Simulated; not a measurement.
# Energy landscape near a NaYSe2 structure

Computed with DFT PBE, scalar-relativistic, plane waves, PAW.

Cutoff 420 eV; k points 9×9×9 on the computed 4-atom cell (Γ-centred); Gaussian smearing, width 0.02 eV; no spin polarisation.

Reference cell:

```
CELL_PARAMETERS angstrom
2.06186 1.19041 6.92216
-2.06186 1.19041 6.92216
0.00000 -2.38083 6.92216
ATOMIC_POSITIONS crystal
Na 0.00000 0.00000 0.00000
Y 0.50000 0.50000 0.50000
Se 0.75596 0.75596 0.75596
Se 0.24404 0.24404 0.24404
```

Each variant moves atoms of this cell by the vectors given, if any (Å), and then applies a symmetric strain (tensor components, Cartesian axes). The reference cell isn't relaxed at this level. Energies are per atom at zero smearing, counted from the lowest variant. Pressure is positive in compression.

1. strain (xx yy zz yz xz xy, %) -2.17 -3.22 -1.26 0.10 -0.25 0.17; moves: Na1 (-0.131, -0.188, 0.005); Y2 (0.057, 0.064, -0.017); Se3 (-0.046, 0.022, -0.029); Se4 (0.121, 0.101, 0.041)
2. strain (xx yy zz yz xz xy, %) -3.61 7.75 3.02 3.95 -3.78 -1.91; moves: Se3 (-0.008, 0.062, 0.057); Se4 (0.008, -0.062, -0.057)
3. strain (xx yy zz yz xz xy, %) 1.68 1.68 0.18 0.00 0.00 0.00; moves: Se3 (0.000, 0.000, -0.141); Se4 (0.000, 0.000, 0.141)

```json
{"result": "A", "ΔE (meV/atom)": "0.0", "P (GPa)": "-2.86", "largest force (eV/Å)": "1.13", "gap on mesh (eV)": "1.69"}
{"result": "B", "ΔE (meV/atom)": "15.5", "P (GPa)": "-0.89", "largest force (eV/Å)": "0.48", "gap on mesh (eV)": "1.64"}
{"result": "C", "ΔE (meV/atom)": "12.4", "P (GPa)": "5.06", "largest force (eV/Å)": "0.80", "gap on mesh (eV)": "1.59"}
```

**Question.** Which variant gave which result?

**Answer.** A is 3, B is 2, C is 1.

An odd mesh misses points on the zone edge, so a gap read on it can be too wide.

Run times: 3 timed runs behind this (PBE single point; inputs of 4 atoms) needed 14 to 70 s of wall time each, on one thread (processor not recorded). Launch command: `dft run input.yaml --threads 1 --pin off --max-ram 1331MiB --backend cpu --events-out ev --progress --plain --runs-dir out`. The program was a development build.
